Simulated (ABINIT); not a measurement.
# CuO (Tenorite) (Cc) in ABINIT: a series of runs

One crystal, CuO (Tenorite), is run at these levels: PBEsol, LDA; tasks: single point.

All numbers are computed with ABINIT 10.8.3 (patched build); they aren't measurements. Logs are shortened: lines on timing, memory, paths and dates and some standing lists are left out, and cuts for length are marked. The log counts tension as positive stress, the text compression.

## 1. Starting point

It takes space group Cc (No. 9, monoclinic). Conventional cell: a = 4.689 Å, b = 3.427 Å, c = 5.132 Å, α = 90.00°, β = 99.65°, γ = 90.00°. Around Cu (site symmetry 1) lie 4 O at 1.91 to 2.02 Å. Around O (site symmetry 1) lie 4 Cu at 1.91 to 2.02 Å.

## 2. Single point, PBEsol

run.abi reads:

```
pp_dirpath "./"
pseudos "Cu.upf, O.upf"

acell 5.4877344662 5.4877344662 9.6982634442
rprim
     0.8073908068    -0.5900170210     0.0000000000
     0.8073908068     0.5900170210     0.0000000000
    -0.1676807457     0.0000000000     0.9858413501
ntypat 2
znucl 29 8
natom 4
typat 1 1 2 2
xred
     0.4968000000     0.0032000000     0.5000000000
     0.0032000000     0.4968000000     0.0000000000
     0.4056000000     0.5714000000     0.7537000000
     0.5714000000     0.4056000000     0.2537000000
chkprim 0
chksymtnons 0
tolsym 1.0e-6

ecut 42.0

kptopt 1
ngkpt 8 8 4
nshiftk 1
shiftk 0.0 0.0 0.0

ixc -116133

nband 30
occopt 3
tsmear 0.05 eV

nstep 100
tolvrs 1.0e-10

iomode 3
prtwf 0
prtden 0
prteig 0
prtebands 0
```

Potentials or basis: PseudoDojo NC SR PBEsol v0.4.1 standard.

Launch:

```console
> abinit run.abi > log 2>&1
```

run.abo:

```text
.Version 10.8.3 of ABINIT
 Symmetries : space group Cc (#  9); Bravais mC (1-face-center monocl.)
================================================================================
 Values of the parameters that define the memory need of the present run
     intxc =       0    ionmov =       0      iscf =       7    lmnmax =       6
     lnmax =       6     mgfft =      60  mpssoang =       3    mqgrid =    3001
     natom =       4  nloc_mem =       1    nspden =       1   nspinor =       1
    nsppol =       1      nsym =       2    n1xccc =    2501    ntypat =       2
    occopt =       3   xclevel =       2
       mpw =        3591          nfft =       77760          nkpt =          78
================================================================================
================================================================================

--------------------------------------------------------------------------------
------------- Echo of variables that govern the present computation ------------
--------------------------------------------------------------------------------
 -outvars: echo values of preprocessed input variables --------
            acell      5.4877344662E+00  5.4877344662E+00  9.6982634442E+00 Bohr
              amu      6.35460000E+01  1.59994000E+01
          chkprim           0
      chksymtnons           0
             ecut      4.20000000E+01 Hartree
                       outvar_i_n : Printing only first  50 k-points.
              ixc     -116133
                       outvar_i_n : Printing only first  50 k-points.
         kptrlatt        8    0    0      0    8    0      0    0    4
          kptrlen      3.87930538E+01
            natom           4
            nband          30
            ngfft          36      36      60
             nkpt          78
            nstep         100
             nsym           2
           ntypat           2
                       prtocc : prtvol=0, do not print more k-points.
           occopt           3
           prtden           0
        prtebands           0
           prteig           0
            prtwf           0
            rprim      8.0739080680E-01 -5.9001702100E-01  0.0000000000E+00
                       8.0739080680E-01  5.9001702100E-01  0.0000000000E+00
                      -1.6768074570E-01  0.0000000000E+00  9.8584135010E-01
          spgroup           9
           tolsym      1.00000000E-06
           tolvrs      1.00000000E-10
           tsmear      1.83746611E-03 Hartree
            typat      1  1  2  2
                       outvars : Printing only first  50 k-points.
           xangst      7.4204782201E-01 -8.4573423939E-01  2.5297181947E+00
                       1.1723249992E+00  8.4573423939E-01  0.0000000000E+00
                       1.6421232316E+00  2.8408171979E-01  3.8132972067E+00
                       2.0724004088E+00 -2.8408171979E-01  1.2835790120E+00
            xcart      1.4022671559E+00 -1.5982060877E+00  4.7804745637E+00
                       2.2153731791E+00  1.5982060877E+00  0.0000000000E+00
                       3.1031631726E+00  5.3683664779E-01  7.2060873574E+00
                       3.9162691958E+00 -5.3683664779E-01  2.4256127936E+00
             xred      4.9680000000E-01  3.2000000000E-03  5.0000000000E-01
                       3.2000000000E-03  4.9680000000E-01  0.0000000000E+00
                       4.0560000000E-01  5.7140000000E-01  7.5370000000E-01
                       5.7140000000E-01  4.0560000000E-01  2.5370000000E-01
            znucl       29.00000    8.00000

================================================================================

 chkinp: Checking input parameters for consistency.

================================================================================
== DATASET  1 ==================================================================

--- !DatasetInfo
iteration_state: {dtset: 1, }
dimensions: {natom: 4, nkpt: 78, mband: 30, nsppol: 1, nspinor: 1, nspden: 1, mpw: 3591, }
cutoff_energies: {ecut:  42.0, pawecutdg:  -1.0, }
electrons: {nelect:   5.00000000E+01, charge:   0.00000000E+00, occopt:   3.00000000E+00, tsmear:   1.83746611E-03, }
meta: {optdriver: 0, ionmov: 0, optcell: 0, iscf: 7, paral_kgb: 0, }
...

 Real(R)+Recip(G) space primitive vectors, cartesian coordinates (Bohr,Bohr^-1):
 R(1)=  4.4307464 -3.2378567  0.0000000  G(1)=  0.1128478 -0.1544231  0.0191942
 R(2)=  4.4307464  3.2378567  0.0000000  G(2)=  0.1128478  0.1544231  0.0191942
 R(3)= -1.6262120  0.0000000  9.5609491  G(3)=  0.0000000  0.0000000  0.1045921
 Unit cell volume ucvol=  2.7432508E+02 bohr^3
 Angles (23,13,12)=  9.77808191E+01  9.77808191E+01  7.23164321E+01 degrees

 getcut: wavevector=  0.0000  0.0000  0.0000  ngfft=  36  36  60
         ecut(hartree)=     42.000   => boxcut(ratio)=   2.12116

--- Pseudopotential description ------------------------------------------------
- pspini: atom type   1  psp file is ./Cu.upf
12 -116133 2 -1 1492                          pspcod,pspxc,lmax,lloc,mmax
     nproj     2     2     2

- pspini: atom type   2  psp file is ./O.upf
12 -116133 2 -1 936                           pspcod,pspxc,lmax,lloc,mmax
     nproj     2     2     1

   2.78639942E+03                                ecore*ucvol(ha*bohr**3)
--------------------------------------------------------------------------------

================================================================================

--- !BeginCycle
iteration_state: {dtset: 1, }
solver: {iscf: 7, nstep: 100, nline: 4, wfoptalg: 0, }
tolerances: {tolvrs: 1.00E-10, }
...

     iter   Etot(hartree)      deltaE(h)  residm     vres2
 ETOT  1  -408.74983381792    -4.087E+02 3.676E-01 7.531E+03
 ETOT  2  -406.59802939486     2.152E+00 1.699E-01 2.386E+04
 ETOT  3  -411.44360580358    -4.846E+00 6.990E-02 1.409E+03
 ETOT  4  -411.67596122117    -2.324E-01 4.359E-02 5.464E+02
 ETOT  5  -411.77372190195    -9.776E-02 5.332E-03 1.266E+02
 ETOT  6  -411.80460127267    -3.088E-02 4.559E-03 6.586E-01
 ETOT  7  -411.80465923204    -5.796E-05 8.864E-03 5.495E-01
 ETOT  8  -411.80480679050    -1.476E-04 9.650E-04 9.924E-04
 ETOT  9  -411.80480712606    -3.356E-07 3.010E-04 7.592E-05
 ETOT 10  -411.80480714920    -2.314E-08 1.736E-04 1.296E-06
 ETOT 11  -411.80480714967    -4.712E-10 9.665E-05 2.095E-08
 ETOT 12  -411.80480714968    -1.165E-11 8.522E-05 4.451E-09
 ETOT 13  -411.80480714968     2.387E-12 2.924E-05 5.293E-11

 At SCF step   13       vres2   =  5.29E-11 < tolvrs=  1.00E-10 =>converged.

 Cartesian components of stress tensor (hartree/bohr^3)
  sigma(1 1)=  1.57246320E-04  sigma(3 2)=  0.00000000E+00
  sigma(2 2)=  5.55401794E-05  sigma(3 1)=  3.15161232E-05
  sigma(3 3)=  1.97625413E-04  sigma(2 1)=  0.00000000E+00

--- !ResultsGS
iteration_state: {dtset: 1, }
comment   : Summary of ground state results
lattice_vectors:
- [  4.4307464,  -3.2378567,   0.0000000, ]
- [  4.4307464,   3.2378567,   0.0000000, ]
- [ -1.6262120,   0.0000000,   9.5609491, ]
lattice_lengths: [   5.48773,    5.48773,    9.69826, ]
lattice_angles: [ 97.781,  97.781,  72.316, ] # degrees, (23, 13, 12)
lattice_volume:   2.7432508E+02
convergence: {deltae:  2.387E-12, res2:  5.293E-11, residm:  2.924E-05, diffor: null, }
etotal    :  -4.11804807E+02
entropy   :   0.00000000E+00
fermie    :   2.52211175E-01
cartesian_stress_tensor: # hartree/bohr^3
- [  1.57246320E-04,   0.00000000E+00,   3.15161232E-05, ]
- [  0.00000000E+00,   5.55401794E-05,   0.00000000E+00, ]
- [  3.15161232E-05,   0.00000000E+00,   1.97625413E-04, ]
pressure_GPa:  -4.0249E+00
xred      :
- [  4.9680E-01,   3.2000E-03,   5.0000E-01, Cu]
- [  3.2000E-03,   4.9680E-01,   0.0000E+00, Cu]
- [  4.0560E-01,   5.7140E-01,   7.5370E-01,  O]
- [  5.7140E-01,   4.0560E-01,   2.5370E-01,  O]
cartesian_forces: # hartree/bohr
- [ -1.15916573E-02,  -6.27326756E-03,   4.43352408E-03, ]
- [ -1.15916573E-02,   6.27326756E-03,   4.43352408E-03, ]
- [  1.15916573E-02,  -8.42676419E-03,  -4.43352408E-03, ]
- [  1.15916573E-02,   8.42676419E-03,  -4.43352408E-03, ]
force_length_stats: {min:   1.39059894E-02, max:   1.50011003E-02, mean:   1.44535448E-02, }
...

 Integrated electronic density in atomic spheres:
 ------------------------------------------------
 Atom  Sphere_radius  Integrated_density
    1        2.00000         17.29480706
    2        2.00000         17.29480706
    3        2.00000          6.17942770
    4        2.00000          6.17942770
================================================================================

 ----iterations are completed or convergence reached----

 Mean square residual over all n,k,spin=   37.575E-09; max=  29.243E-06
 reduced coordinates (array xred) for    4 atoms
       0.496800000000      0.003200000000      0.500000000000
       0.003200000000      0.496800000000      0.000000000000
       0.405600000000      0.571400000000      0.753700000000
       0.571400000000      0.405600000000      0.253700000000
 rms dE/dt=  5.8261E-02; max dE/dt=  7.1675E-02; dE/dt below (all hartree)
    1       0.031051514666      0.071675397960     -0.061197810370
    2       0.071675397960      0.031051514666     -0.061197810370
    3      -0.078640585857     -0.024071275392      0.061280571552
    4      -0.024071275392     -0.078640585857      0.061280571552

 cartesian coordinates (angstrom) at end:
    1      0.74204782201009    -0.84573423938773     2.52971819471002
    2      1.17232499922203     0.84573423938773     0.00000000000000
    3      1.64212323155057     0.28408171979434     3.81329720670589
    4      2.07240040876251    -0.28408171979434     1.28357901199587

 cartesian forces (hartree/bohr) at end:
    1     -0.01159165732291    -0.00627326755530     0.00443352408015
    2     -0.01159165732291     0.00627326755530     0.00443352408015
    3      0.01159165732291    -0.00842676418638    -0.00443352408015
    4      0.01159165732291     0.00842676418638    -0.00443352408015
 frms,max,avg= 8.3507440E-03 1.1591657E-02  -8.493E-07  0.000E+00 -4.473E-06 h/b

 cartesian forces (eV/Angstrom) at end:
    1     -0.59606698542552    -0.32258438774422     0.22798097456202
    2     -0.59606698542552     0.32258438774422     0.22798097456202
    3      0.59606698542552    -0.43332163689281    -0.22798097456202
    4      0.59606698542552     0.43332163689281    -0.22798097456202
 frms,max,avg= 4.2941252E-01 5.9606699E-01  -4.367E-05  0.000E+00 -2.300E-04 e/A
 length scales=  5.487734466200  5.487734466200  9.698263444200 bohr
              =  2.903984017030  2.903984017030  5.132099996523 angstroms
 Fermi (or HOMO) energy (hartree) =   0.25221   Average Vxc (hartree)=  -0.46265
 Eigenvalues (hartree) for nkpt=  78  k points:
 kpt#   1, nband= 30, wtk=  0.00391, kpt=  0.0000  0.0000  0.0000 (reduced coord)
  -3.87218   -3.87215   -2.31859   -2.31859   -2.31729   -2.31696   -2.30187   -2.30185
  -0.47854   -0.42868   -0.05156    0.04584    0.05971    0.12834    0.13021    0.13252
   0.14213    0.15129    0.15335    0.16208    0.16941    0.17412    0.17693    0.19477
   0.26010    0.28555    0.31133    0.46719    0.54676    0.73564
      occupation numbers for kpt#   1
   2.00000    2.00000    2.00000    2.00000    2.00000    2.00000    2.00000    2.00000
   2.00000    2.00000    2.00000    2.00000    2.00000    2.00000    2.00000    2.00000
   2.00000    2.00000    2.00000    2.00000    2.00000    2.00000    2.00000    2.00000
   0.02689    0.00000    0.00000    0.00000    0.00000    0.00000
 prteigrs : prtvol=0 or 1, do not print more k-points.

--- !EnergyTerms
iteration_state     : {dtset: 1, }
comment             : Components of total free energy in Hartree
kinetic             :  1.95996248915514E+02
hartree             :  1.35302330849116E+02
xc                  : -5.43571696498180E+01
Ewald energy        : -2.48309193655790E+02
psp_core            :  1.01572899255766E+01
local_psp           : -3.78502604345047E+02
non_local_psp       : -7.20910603380659E+01
internal            : -4.11804158298513E+02
'-kT*entropy'       : -6.48851163499753E-04
total_energy        : -4.11804807149677E+02
total_energy_eV     : -1.12057796653016E+04
band_energy         : -4.11207775399382E+01
...

 Cartesian components of stress tensor (hartree/bohr^3)
  sigma(1 1)=  1.57246320E-04  sigma(3 2)=  0.00000000E+00
  sigma(2 2)=  5.55401794E-05  sigma(3 1)=  3.15161232E-05
  sigma(3 3)=  1.97625413E-04  sigma(2 1)=  0.00000000E+00

-Cartesian components of stress tensor (GPa)         [Pressure= -4.0249E+00 GPa]
- sigma(1 1)=  4.62634646E+00  sigma(3 2)=  0.00000000E+00
- sigma(2 2)=  1.63404849E+00  sigma(3 1)=  9.27236357E-01
- sigma(3 3)=  5.81434040E+00  sigma(2 1)=  0.00000000E+00

== END DATASET(S) ==============================================================
================================================================================

 -outvars: echo values of variables after computation  --------
            acell      5.4877344662E+00  5.4877344662E+00  9.6982634442E+00 Bohr
           etotal     -4.1180480715E+02
            fcart     -1.1591657323E-02 -6.2732675553E-03  4.4335240802E-03
                      -1.1591657323E-02  6.2732675553E-03  4.4335240802E-03
                       1.1591657323E-02 -8.4267641864E-03 -4.4335240802E-03
                       1.1591657323E-02  8.4267641864E-03 -4.4335240802E-03
            rprim      8.0739080680E-01 -5.9001702100E-01  0.0000000000E+00
                       8.0739080680E-01  5.9001702100E-01  0.0000000000E+00
                      -1.6768074570E-01  0.0000000000E+00  9.8584135010E-01
           strten      1.5724632022E-04  5.5540179365E-05  1.9762541319E-04
                       0.0000000000E+00  3.1516123208E-05  0.0000000000E+00
           xangst      7.4204782201E-01 -8.4573423939E-01  2.5297181947E+00
                       1.1723249992E+00  8.4573423939E-01  0.0000000000E+00
                       1.6421232316E+00  2.8408171979E-01  3.8132972067E+00
                       2.0724004088E+00 -2.8408171979E-01  1.2835790120E+00
             xred      4.9680000000E-01  3.2000000000E-03  5.0000000000E-01
                       3.2000000000E-03  4.9680000000E-01  0.0000000000E+00
                       4.0560000000E-01  5.7140000000E-01  7.5370000000E-01
                       5.7140000000E-01  4.0560000000E-01  2.5370000000E-01
 Calculation completed.
```

It took 7.6 min on 1 thread of Intel Xeon Platinum 8259CL at 2.50GHz (Skylake/Cascade Lake), shared host; peak memory 0.2 GiB.

What came out:

```yaml
Free_energy: -11205.7797 eV
Pressure: -4.0 GPa
Largest_force: 0.771 eV/Å
Band_gap_on_the_k_mesh: none (metal or under the smearing width)
Valence_electrons_inside_the_program's_atomic_spheres: Cu 17.29; O 6.18
```

Forces on the atoms (eV/Å):
```
Cu  -0.596 -0.323  0.228
Cu  -0.596  0.323  0.228
O    0.596 -0.433 -0.228
O    0.596  0.433 -0.228
```

Levels at points of the mesh, in eV from the Fermi level:
```csv
k point,band 22,band 23,band 24,band 25,band 26,band 27,band 28,band 29
"(0.00, 0.00, 0.00)",-2.12,-2.05,-1.56,0.21,0.91,1.61,5.85,8.01
"(0.50, 0.00, 0.00)",-1.51,-1.44,-1.31,-0.05,0.27,4.72,6.13,6.82
"(0.50, 0.50, 0.00)",-2.03,-1.66,-1.12,-0.59,1.05,3.19,6.87,8.40
"(0.00, 0.00, 0.50)",-2.16,-1.42,-1.42,0.23,0.23,3.81,3.81,11.50
"(0.50, 0.00, 0.50)",-2.05,-1.65,-1.51,-0.08,0.73,4.97,6.38,7.90
"(0.50, 0.50, 0.50)",-1.58,-1.21,-1.21,-0.43,-0.43,5.07,5.07,8.84
```

Caveat: the run has no spin polarisation; semilocal functionals often make such compounds metallic where correlation or magnetic order opens a gap, which also shifts bond lengths.

## 3. Single point, LDA

run.abi reads:

```
# Pseudopotentials
pp_dirpath "./"
pseudos "Cu.upf, O.upf"

# Structure
acell 3*1.0
rprim
     4.4307463581    -3.2378567419     0.0000000000
     4.4307463581     3.2378567419     0.0000000000
    -1.6262120467     0.0000000000     9.5609491272
ntypat 2
znucl 29 8
natom 4
typat 1 1 2 2
xred
     0.4968000000     0.0032000000     0.5000000000
     0.0032000000     0.4968000000     0.0000000000
     0.4056000000     0.5714000000     0.7537000000
     0.5714000000     0.4056000000     0.2537000000
chkprim 0
chksymtnons 0
tolsym 1.0e-6

# Plane-wave basis
ecut 46.0

# k points
kptopt 1
ngkpt 8 8 4
nshiftk 1
shiftk 0.0 0.0 0.0

# Exchange and correlation
ixc 7

# Bands and occupations
nband 30
occopt 3
tsmear 0.00183747

# SCF cycle
nstep 100
tolvrs 1.0e-10

# Output
iomode 3
prtwf 0
prtden 0
prteig 0
prtebands 0
```

Potentials or basis: PseudoDojo NC SR LDA v0.4.1 standard.

Launch:

```console
> abinit run.abi > log 2>&1
```

Wall time 4.2 min (1 thread of Intel Xeon 6975P-C (Granite Rapids), shared host); peak memory 0.21 GiB.

The run converged. Its results:

```yaml
Free_energy: -11207.2685 eV
Pressure: -9.7 GPa
Largest_force: 0.810 eV/Å
Band_gap_on_the_k_mesh: none (metal or under the smearing width)
Valence_electrons_inside_the_program's_atomic_spheres: Cu 17.30; O 6.17
```

Forces on the atoms (eV/Å):
```
Cu  -0.567 -0.296  0.213
Cu  -0.567  0.296  0.213
O    0.567 -0.538 -0.213
O    0.567  0.538 -0.213
```

Stress tensor (GPa, compression positive):
```
-10.68   0.00  -0.14
  0.00  -5.87   0.00
 -0.14   0.00 -12.41
```

Levels at points of the mesh, in eV from the Fermi level:
```
           k point  band 23  band 24  band 25  band 26  band 27  band 28
(0.00, 0.00, 0.00)    -2.06    -1.57     0.22     0.90     1.67     5.91
(0.50, 0.00, 0.00)    -1.44    -1.32    -0.06     0.27     4.70     6.15
(0.50, 0.50, 0.00)    -1.67    -1.13    -0.59     1.05     3.22     6.82
(0.00, 0.00, 0.50)    -1.42    -1.42     0.22     0.22     3.85     3.85
(0.50, 0.00, 0.50)    -1.66    -1.52    -0.08     0.73     4.99     6.34
(0.50, 0.50, 0.50)    -1.21    -1.21    -0.43    -0.43     5.08     5.08
```

Caveat: the run has no spin polarisation; semilocal functionals often make such compounds metallic where correlation or magnetic order opens a gap, which also shifts bond lengths.
